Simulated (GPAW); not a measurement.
# NaCl (Pm-3m) in GPAW: further runs, part 2 of 2

GPAW 26.7.0. The steps go on from the part before.

## (4) Relaxation of cell and atoms, PBE, target pressure 2 GPa, at which the enthalpy is minimised

The input, run.py:

```python
from ase import Atoms
from ase.filters import FrechetCellFilter
from ase.io import write
from ase.optimize import BFGS
from ase.units import GPa
from gpaw import GPAW, PW

atoms = Atoms(['Cl', 'Na'],
              cell=[[3.50219, 0.0, 0.0],
                    [0.0, 3.50219, 0.0],
                    [0.0, 0.0, 3.50219]],
              scaled_positions=[[0.5, 0.5, 0.5],
                                [0.0, 0.0, 0.0]],
              pbc=True)

calc = GPAW(mode=PW(800),
            xc='PBE',
            kpts={'size': (8, 8, 8), 'gamma': True},
            occupations={'name': 'fermi-dirac', 'width': 0.05},
            nbands=15,
            convergence={'density': 1e-05, 'forces': 0.0001},
            maxiter=150,
            txt='gpaw.txt')
atoms.calc = calc
opt = BFGS(FrechetCellFilter(atoms, scalar_pressure=2 * GPa), trajectory='relax.traj', logfile='-')
done = opt.run(fmax=0.02, steps=100)
calc.write('gs.gpw')
write('result.traj', atoms)
print('Converged:', done)
print('Cell:', atoms.cell.cellpar().round(4))
print('Volume:', round(atoms.get_volume(), 4))
print(atoms.get_scaled_positions().round(5))
```

Potentials or basis: GPAW PAW data sets (gpaw-data 1.2.1), pw.

The run is started by

```console
OMP_NUM_THREADS=1 python run.py
```

gpaw.txt:

```text
__  _  _
 | _ |_)|_||  |
 |__||  | ||/\| - 26.7.0

Input parameters:
  mode=PW(ecut=800.0),
  convergence={'density': 1e-05, 'forces': 0.0001},
  kpts=MonkhorstPack(size=(8, 8, 8), gamma=True),
  maxiter=150,
  nbands=15,
  occupations=Occupations(name='fermi-dirac', width=0.05),
  xc=XC(name='PBE')

Diagonalizing LCAO Hamiltonian
Converting LCAO to pw mode
   .--------.
  /|        |
 * |        |
 | |   Cl   |
 | .--------.
 |/        /
 Na-------*

Atoms  # Å, Bohr magnetons
|   | symbol |        x |        y |        z |    initial magnetic moments |
|---|--------|----------|----------|----------|-----------------------------|
| 0 |     Cl | 1.751095 | 1.751095 | 1.751095 | ( 0.0000,  0.0000,  0.0000) |
[... 537 lines left out ...]

Interpolating wave functions to new cell

             Cl

       Na

Atoms  # Å, Bohr magnetons
|   | symbol |         x |         y |         z |    initial magnetic moments |
|---|--------|-----------|-----------|-----------|-----------------------------|
| 0 |     Cl |  1.712540 |  1.712540 |  1.712540 | ( 0.0000,  0.0000,  0.0000) |
| 1 |     Na | -0.000000 | -0.000000 | -0.000000 | ( 0.0000,  0.0000,  0.0000) |

Unit cell  # Å
| periodic |        x |        y |         z |  lengths |    angles |
|----------|----------|----------|-----------|----------|-----------|
|      yes | 3.425081 | 0.000000 | -0.000000 | 3.425081 | 90.000000 |
|      yes | 0.000000 | 3.425081 |  0.000000 | 3.425081 | 90.000000 |
|      yes | 0.000000 | 0.000000 |  3.425081 | 3.425081 | 90.000000 |

Number of symmetries: 48
Symmetry operations  # r_c * U_cc + t_c -> r_c
|    | kind |            matrix            |
|----|------|------------------------------|
|  0 |  E   |  1, 0, 0,  0, 1, 0,  0, 0, 1 |
|  1 |  σ   |  1, 0, 0,  0, 1, 0,  0, 0,-1 |
|  2 |  σ   |  1, 0, 0,  0, 0, 1,  0, 1, 0 |
|  3 |  C4  |  1, 0, 0,  0, 0, 1,  0,-1, 0 |
|  4 |  C4  |  1, 0, 0,  0, 0,-1,  0, 1, 0 |
|  5 |  σ   |  1, 0, 0,  0, 0,-1,  0,-1, 0 |
|  6 |  σ   |  1, 0, 0,  0,-1, 0,  0, 0, 1 |
|  7 |  C2  |  1, 0, 0,  0,-1, 0,  0, 0,-1 |
|  8 |  σ   |  0, 1, 0,  1, 0, 0,  0, 0, 1 |
[... 230 lines left out ...]
Stress tensor  # eV/Ang^3
|         x |         y |         z |
|-----------|-----------|-----------|
| -0.013429 |  0.000000 |  0.000000 |
|  0.000000 | -0.013429 |  0.000000 |
|  0.000000 |  0.000000 | -0.013429 |

Forces  # eV/Ang
|       x |       y |        z |
|---------|---------|----------|
| 0.00000 | 0.00000 | -0.00000 |  # Cl   0
| 0.00000 | 0.00000 |  0.00000 |  # Na   1

# Writing to gs.gpw (mode='')
```

stdout:

```text
Step          Energy          fmax
BFGS:    0       -5.930382        0.251856
BFGS:    1       -5.932958        0.231506
BFGS:    2       -5.946010        0.019007
Converged: True
Cell: [ 3.4251  3.4251  3.4251 90.     90.     90.    ]
Volume: 40.1802
[[0.5 0.5 0.5]
 [0.  0.  0. ]]
```

It took 50 s on 1 thread of Arm Neoverse V1, shared host; peak memory 0.2 GiB.

What came out:

* Free energy: -6.4476 eV
* Relaxed volume: 20.09 Å³/atom
* Relaxed cell: a = 3.425 Å, b = 3.425 Å, c = 3.425 Å, α = 90.00°, β = 90.00°, γ = 90.00°
* Space group after relaxing (to 0.05 Å): Pm-3m (No. 221)
* Energy change on relaxing (the enthalpy is what falls): +9.5 meV/atom
* Ionic steps: 3
* Pressure after relaxing: 2.2 GPa
* Band gap on the k mesh: 4.22 eV, indirect (least direct gap 4.76 eV)

The path:
| step | energy change (eV) | largest force (eV/Å) | pressure (GPa) | volume (Å³) |
| --- | --- | --- | --- | --- |
| 1 | 0.0000 | 0.0000 | 0.12 | 42.96 |
| 2 | 0.0003 | 0.0000 | 0.26 | 42.72 |
| 3 | 0.0190 | 0.0000 | 2.15 | 40.18 |

Final structure:
```
Cl Na
1.0
     3.42508    0.00000    0.00000
     0.00000    3.42508    0.00000
     0.00000    0.00000    3.42508
Cl Na
1 1
Direct
  0.50000 0.50000 0.50000
  0.00000 0.00000 0.00000
```

Levels at points of the mesh, in eV from the valence-band top:
| k point | band 5 | band 6 | band 7 | band 8 | band 9 | band 10 |
| --- | --- | --- | --- | --- | --- | --- |
| (0.00, 0.00, 0.00) | -0.55 | -0.55 | -0.55 | 4.22 | 8.45 | 8.45 |
| (0.50, 0.00, 0.00) | -3.25 | -0.29 | -0.29 | 7.13 | 9.04 | 10.36 |
| (0.50, 0.50, 0.00) | -2.50 | -2.50 | 0.00 | 5.52 | 9.96 | 11.50 |
| (0.50, 0.50, 0.50) | -2.06 | -2.06 | -2.06 | 7.09 | 7.09 | 7.09 |

Caveat: the real-space grid changes only in steps as the cell moves.

## (5) Relaxation of cell and atoms, LDA

Edit run.py of step 4 so:

```diff
@@ -4,3 +4,2 @@
 from ase.optimize import BFGS
-from ase.units import GPa
 from gpaw import GPAW, PW
@@ -16,3 +15,3 @@
 calc = GPAW(mode=PW(800),
-            xc='PBE',
+            xc='LDA',
             kpts={'size': (8, 8, 8), 'gamma': True},
@@ -24,3 +23,3 @@
 atoms.calc = calc
-opt = BFGS(FrechetCellFilter(atoms, scalar_pressure=2 * GPa), trajectory='relax.traj', logfile='-')
+opt = BFGS(FrechetCellFilter(atoms), trajectory='relax.traj', logfile='-')
 done = opt.run(fmax=0.02, steps=100)
```

Potentials or basis: the program's PAW data sets (release 1.2.1) made for this functional, pw.

The run is started by

```console
OMP_NUM_THREADS=1 python run.py
```

gpaw.txt:

```text
__  _  _
 | _ |_)|_||  |
 |__||  | ||/\| - 26.7.0

Input parameters:
  mode=PW(ecut=800.0),
  convergence={'density': 1e-05, 'forces': 0.0001},
  kpts=MonkhorstPack(size=(8, 8, 8), gamma=True),
  maxiter=150,
  nbands=15,
  occupations=Occupations(name='fermi-dirac', width=0.05),
  xc=XC(name='LDA')

Diagonalizing LCAO Hamiltonian
Converting LCAO to pw mode
   .--------.
  /|        |
 * |        |
 | |   Cl   |
 | .--------.
 |/        /
 Na-------*

Atoms  # Å, Bohr magnetons
|   | symbol |        x |        y |        z |    initial magnetic moments |
|---|--------|----------|----------|----------|-----------------------------|
| 0 |     Cl | 1.751095 | 1.751095 | 1.751095 | ( 0.0000,  0.0000,  0.0000) |
[... 822 lines left out ...]
| 0 |     Cl |  1.687584 |  1.687584 |  1.687584 | ( 0.0000,  0.0000,  0.0000) |
| 1 |     Na | -0.000000 | -0.000000 | -0.000000 | ( 0.0000,  0.0000,  0.0000) |

Unit cell  # Å
| periodic |         x |         y |         z |  lengths |    angles |
|----------|-----------|-----------|-----------|----------|-----------|
|      yes |  3.375167 |  0.000000 |  0.000000 | 3.375167 | 90.000000 |
|      yes | -0.000000 |  3.375167 | -0.000000 | 3.375167 | 90.000000 |
|      yes |  0.000000 | -0.000000 |  3.375167 | 3.375167 | 90.000000 |

Number of symmetries: 48
Symmetry operations  # r_c * U_cc + t_c -> r_c
|    | kind |            matrix            |
|----|------|------------------------------|
|  0 |  E   |  1, 0, 0,  0, 1, 0,  0, 0, 1 |
|  1 |  σ   |  1, 0, 0,  0, 1, 0,  0, 0,-1 |
|  2 |  σ   |  1, 0, 0,  0, 0, 1,  0, 1, 0 |
|  3 |  C4  |  1, 0, 0,  0, 0, 1,  0,-1, 0 |
|  4 |  C4  |  1, 0, 0,  0, 0,-1,  0, 1, 0 |
|  5 |  σ   |  1, 0, 0,  0, 0,-1,  0,-1, 0 |
|  6 |  σ   |  1, 0, 0,  0,-1, 0,  0, 0, 1 |
|  7 |  C2  |  1, 0, 0,  0,-1, 0,  0, 0,-1 |
|  8 |  σ   |  0, 1, 0,  1, 0, 0,  0, 0, 1 |
[... 222 lines left out ...]
Gap: 3.990 eV
Transition (v -> c):
  (s=0, k=30, n=6, [0.50, 0.50, 0.00]) -> (s=0, k=0, n=7, [0.00, 0.00, 0.00])
Direct/indirect transitions are different
Direct gap: 4.597 eV
Transition at: (s=0, k=0, n=6, [0.00, 0.00, 0.00])

Stress tensor  # eV/Ang^3
|         x |         y |        z |
|-----------|-----------|----------|
|  0.000636 | -0.000000 | 0.000000 |
| -0.000000 |  0.000636 | 0.000000 |
|  0.000000 |  0.000000 | 0.000636 |

Forces  # eV/Ang
|        x |        y |        z |
|----------|----------|----------|
| -0.00000 |  0.00000 |  0.00000 |  # Cl   0
| -0.00000 | -0.00000 | -0.00000 |  # Na   1

# Writing to gs.gpw (mode='')
```

stdout:

```text
Step          Energy          fmax
BFGS:    0       -7.091170        0.407226
BFGS:    1       -7.097997        0.380506
BFGS:    2       -7.137689        0.082601
BFGS:    3       -7.139353        0.012230
Converged: True
Cell: [ 3.3752  3.3752  3.3752 90.     90.     90.    ]
Volume: 38.4491
[[0.5 0.5 0.5]
 [0.  0.  0. ]]
```

It took 64 s on 1 thread of Arm Neoverse V1, shared host; peak memory 0.2 GiB.

Results:

```yaml
Free_energy: -7.1394 eV
Relaxed_volume: 19.22 Å³/atom
Relaxed_cell: a = 3.375 Å, b = 3.375 Å, c = 3.375 Å, α = 90.00°, β = 90.00°, γ = 90.00°
Space_group_after_relaxing_to_0.05_Å: Pm-3m (No. 221)
Energy_gained_by_relaxing: 24.1 meV/atom
Ionic_steps: 4
Pressure_after_relaxing: -0.1 GPa
Band_gap_on_the_k_mesh: 3.99 eV, indirect (least direct gap 4.60 eV)
```

The path:
| step | energy change (eV) | largest force (eV/Å) | pressure (GPa) | volume (Å³) |
| --- | --- | --- | --- | --- |
| 1 | 0.0000 | 0.0000 | -3.04 | 42.96 |
| 2 | -0.0068 | 0.0000 | -2.86 | 42.58 |
| 3 | -0.0465 | 0.0000 | 0.70 | 37.61 |
| 4 | -0.0482 | 0.0000 | -0.10 | 38.45 |

Final structure:
```
CELL_PARAMETERS angstrom
3.37517 0.00000 0.00000
0.00000 3.37517 0.00000
0.00000 0.00000 3.37517
ATOMIC_POSITIONS crystal
Cl 0.50000 0.50000 0.50000
Na 0.00000 0.00000 0.00000
```

Levels at points of the mesh, in eV from the valence-band top:
| k point | band 5 | band 6 | band 7 | band 8 | band 9 | band 10 |
| --- | --- | --- | --- | --- | --- | --- |
| (0.00, 0.00, 0.00) | -0.61 | -0.61 | -0.61 | 3.99 | 8.07 | 8.07 |
| (0.50, 0.00, 0.00) | -3.58 | -0.33 | -0.33 | 6.89 | 9.02 | 10.11 |
| (0.50, 0.50, 0.00) | -2.75 | -2.75 | 0.00 | 5.14 | 9.75 | 11.40 |
| (0.50, 0.50, 0.50) | -2.27 | -2.27 | -2.27 | 6.72 | 6.72 | 6.72 |

Caveat: the real-space grid changes only in steps as the cell moves. A k mesh can miss the band edges.

## (6) Relaxation of cell and atoms, PBEsol

The input, run.py:

```python
from ase.filters import FrechetCellFilter
from ase.io import read, write
from ase.optimize import FIRE
from gpaw import GPAW, PW, setup_paths

setup_paths.insert(0, '.')

atoms = read('NaCl.xyz')

calc = GPAW(mode=PW(800),
            xc='PBEsol',
            kpts={'size': (8, 8, 8), 'gamma': True},
            occupations={'name': 'fermi-dirac', 'width': 0.05},
            nbands=15,
            convergence={'density': 1e-05, 'forces': 0.0001},
            maxiter=150,
            txt='gpaw.txt')
atoms.calc = calc
opt = FIRE(FrechetCellFilter(atoms), trajectory='relax.traj', logfile='-')
done = opt.run(fmax=0.02, steps=60)
calc.write('gs.gpw')
write('result.traj', atoms)
print('Converged:', done)
print('Cell:', atoms.cell.cellpar().round(4))
print('Volume:', round(atoms.get_volume(), 4))
print(atoms.get_scaled_positions().round(5))
```

The input, NaCl.xyz:

```xyz
2
Lattice="3.5021900000 0.0000000000 0.0000000000 0.0000000000 3.5021900000 0.0000000000 0.0000000000 0.0000000000 3.5021900000" Properties=species:S:1:pos:R:3 pbc="T T T"
Cl     1.7510950000      1.7510950000      1.7510950000
Na     0.0000000000      0.0000000000      0.0000000000
```

Potentials or basis: PAW data sets generated in the run's folder for this functional, pw.

The run is started by

```console
gpaw-setup -f PBEsol Cl Na
OMP_NUM_THREADS=1 python run.py
```

Run time: 1.7 min. Hardware: 1 thread of Arm Neoverse V1, shared host; peak memory 0.24 GiB.

Results (log left out):

| Property | Result |
| --- | --- |
| Free energy | -6.7279 eV |
| Relaxed volume | 20.57 Å³/atom |
| Relaxed cell | a = 3.452 Å, b = 3.452 Å, c = 3.452 Å, α = 90.00°, β = 90.00°, γ = 90.00° |
| Space group after relaxing (to 0.05 Å) | Pm-3m (No. 221) |
| Energy gained by relaxing | 3.8 meV/atom |
| Ionic steps | 7 |
| Pressure after relaxing | -0.1 GPa |
| Band gap on the k mesh | 3.98 eV, indirect (least direct gap 4.52 eV) |

The path:
| step | energy change (eV) | largest force (eV/Å) | pressure (GPa) | volume (Å³) |
| --- | --- | --- | --- | --- |
| 1 | 0.0000 | 0.0000 | -1.22 | 42.96 |
| 2 | -0.0008 | 0.0000 | -1.16 | 42.85 |
| 3 | -0.0021 | 0.0000 | -1.05 | 42.65 |
| 4 | -0.0039 | 0.0000 | -0.89 | 42.35 |
| 5 | -0.0056 | 0.0000 | -0.67 | 41.99 |
| 6 | -0.0069 | 0.0000 | -0.41 | 41.57 |
| 7 | -0.0076 | 0.0000 | -0.12 | 41.13 |

Final structure:
```xyz
2
Lattice="3.4519 0.0000 0.0000 0.0000 3.4519 0.0000 0.0000 0.0000 3.4519" Properties=species:S:1:pos:R:3 pbc="T T T"
Cl    1.7259    1.7259    1.7259
Na    0.0000    0.0000    0.0000
```

Levels at points of the mesh, in eV from the valence-band top:
```tsv
k point	band 4	band 5	band 6	band 7	band 8	band 9	band 10	band 11
(0.00, 0.00, 0.00)	-13.53	-0.54	-0.54	-0.54	3.98	8.30	8.30	15.64
(0.50, 0.00, 0.00)	-13.12	-3.20	-0.28	-0.28	6.87	8.79	10.23	11.73
(0.50, 0.50, 0.00)	-12.82	-2.46	-2.46	0.00	5.40	9.75	11.17	11.17
(0.50, 0.50, 0.50)	-12.51	-2.02	-2.02	-2.02	6.93	6.93	6.93	12.03
```

Caveat: the real-space grid changes only in steps as the cell moves.

## (7) The runs side by side

```csv
task,level,potentials or basis,cell,smearing,optimizer,fmax,max steps,target pressure,convergence,gap on the mesh (eV),pressure (GPa),relaxed volume (Å³/atom)
single point,PBEsol+D4,"PAW data sets generated in the run's folder for this functional, pw",volume scaled by 0.92,fermi-dirac 0.1 eV,-,-,-,-,-,4.12,0.6,-
single point,PBE,"GPAW PAW data sets (gpaw-data 1.2.1), pw",as given,gaussian 0.011 eV,-,-,-,-,-,3.98,0.1,-
relaxation of cell and atoms,PBE,"GPAW PAW data sets (gpaw-data 1.2.1), pw",relaxed to 2 GPa,fermi-dirac 0.05 eV,BFGS,0.02 eV/Å,100,2 GPa,density=1e-05 forces=0.0001,4.22,2.2,-
relaxation of cell and atoms,LDA,"the program's PAW data sets (release 1.2.1) made for this functional, pw",relaxed,fermi-dirac 0.05 eV,BFGS,0.02 eV/Å,100,-,density=1e-05 forces=0.0001,3.99,-0.1,19.22
relaxation of cell and atoms,PBEsol,"PAW data sets generated in the run's folder for this functional, pw",relaxed,fermi-dirac 0.05 eV,FIRE,0.02 eV/Å,60,-,density=1e-05 forces=0.0001,3.98,-0.1,20.57
```

Alike in all rows: no spin polarisation; k mesh 8 × 8 × 8; cutoff (eV) 800.

Caveats: the real-space grid changes only in steps as the cell moves (some runs).

Total energies depend on the potentials used, so only differences within one code and one set of settings carry meaning.
